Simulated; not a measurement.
**GdSF (P4/nmm): zero-pressure volume and bulk modulus with r²SCAN**

The task here is to estimate one member of a computed series from the others.

Computed with an electronic-structure code (DFT r²SCAN with U = 4 eV on Gd 4f, scalar-relativistic, plane waves, PAW, unless a step's input says otherwise).

2 further runs of the same task are left out: 2 set aside as unsound or not needed.

### The system as given

Symmetry: P4/nmm, No. 129, tetragonal system. Conventional cell: a = 3.825 Å, b = 3.825 Å, c = 6.870 Å, α = 90.00°, β = 90.00°, γ = 90.00°. Gd (site symmetry 4mm) is surrounded by 4 F at 2.48 Å and 5 S at 2.84 Å. Around S (site symmetry 4mm) lie 5 Gd at 2.84 Å. F (site symmetry -4m2) has 4 Gd at 2.48 Å as nearest neighbours.

As a file:

```cif
data_structure
_symmetry_space_group_name_H-M 'P 1'
_symmetry_Int_Tables_number 1
_cell_length_a 3.8249
_cell_length_b 3.8249
_cell_length_c 6.8701
_cell_angle_alpha 90.000
_cell_angle_beta 90.000
_cell_angle_gamma 90.000
_cell_volume 100.51
loop_
_atom_site_label
_atom_site_type_symbol
_atom_site_fract_x
_atom_site_fract_y
_atom_site_fract_z
_atom_site_occupancy
Gd1 Gd 0.50000 0.00000 0.23061 1
Gd2 Gd 0.00000 0.50000 0.76939 1
S1 S 0.50000 0.00000 0.64419 1
S2 S 0.00000 0.50000 0.35581 1
F1 F 0.00000 0.00000 0.00000 1
F2 F 0.50000 0.50000 0.00000 1
```

An earlier run on this cell at PBE+U (U_eff = 6 eV on Gd 4f) gave 2.63 GPa at 16.751 Å³/atom (6×6×4 mesh), gap on the mesh 0.97 eV, moments in the atoms' spheres Gd 6.92; S -0.05 μB.

Set-up of the first run:

File input.yaml:

```yaml
crystal:
  lattice:
    - [3.8249025948, 0.0, 0.0]
    - [0.0, 3.8249025948, 0.0]
    - [0.0, 0.0, 6.8701042638]
  atoms:
    - { symbol: Gd, position: [0.5, 0.0, 0.2306135938], spin: 7.62 }
    - { symbol: Gd, position: [0.0, 0.5, 0.7693864062], spin: 7.62 }
    - { symbol: S, position: [0.5, 0.0, 0.6441926473] }
    - { symbol: S, position: [0.0, 0.5, 0.3558073527] }
    - { symbol: F, position: [0.0, 0.0, 0.0] }
    - { symbol: F, position: [0.5, 0.5, 0.0] }
basis:
  ecutwfc: 500
  ecutrho_ratio: 4
kpoints:
  mp_grid: { grid: [6, 6, 4] }
hamiltonian:
  xc: r2scan
  hubbard: { sites: [{ species: Gd, l: f, u_eff: 4.0 }] }
scf:
  occupations: { method: gaussian, width: 0.05 }
  lower_state_search: "off"
output:
  forces: true
  stress: true
  eigenvalues: true
  populations: true
magnetization:
  spin_polarized: true
relax:
  f_tol: 0.02
  max_steps: 40
  cell: { stress_tol: 0.2, fix: [volume] }
checkpoint:
  read: start.run
  write: ck
  compress: false
  write_wavefunctions: false
  write_every: 100000
```

start.run holds the state of a PBE+U run on this cell.

Launch:

```bash
$ dft run input.yaml --threads 8 --pin off --max-ram 12288MiB --backend cpu --events-out ev --progress --plain --runs-dir out
```

Steps of the session up to this table: At the given cell; Stepping to 16.852 Å³/atom; Stepping to 16.884 Å³/atom; Volume × 0.98 of the new zero; Volume × 1.02 of the new zero; Volume × 0.96 of the new zero; Volume × 1.04 of the new zero.

One table of the session follows, with a row left open; its other results are not shown here.

It belongs to the step «Energy and pressure against volume». 

```
volume (Å³/atom)  energy (meV/atom)  pressure (GPa)
          16.209              10.11            4.97
          16.546                  ?               ?
          16.884               0.00            0.00
          17.222               2.26           -2.12
          17.559               8.76           -4.02
```

**Question.** Estimate the row for volume (Å³/atom) = 16.546.

Worked estimate for «energy (meV/atom)». A straight line through the neighbours (16.209, 10.11) and (16.884, 0.00) gives 10.11 + (0.00 − 10.11) × (16.546 − 16.209) / (16.884 − 16.209) = 5.06; a parabola fitted to 3 rows on both sides gives 2.63.

**Answer.** energy (meV/atom): 2.44; pressure (GPa): 2.36. In «energy (meV/atom)» the line misses by +2.62 and the parabola by +0.19.

Wall-clock times with 6 atoms in the input, where recorded: PBE+U fixed-volume relaxation, 9.2 s; r2SCAN+U fixed-volume relaxation (7 runs), 20 to 32 s each. They ran on 8 threads of Arm Neoverse V2. This isn't a like-for-like benchmark. The hosts were shared, and the program was a development build.
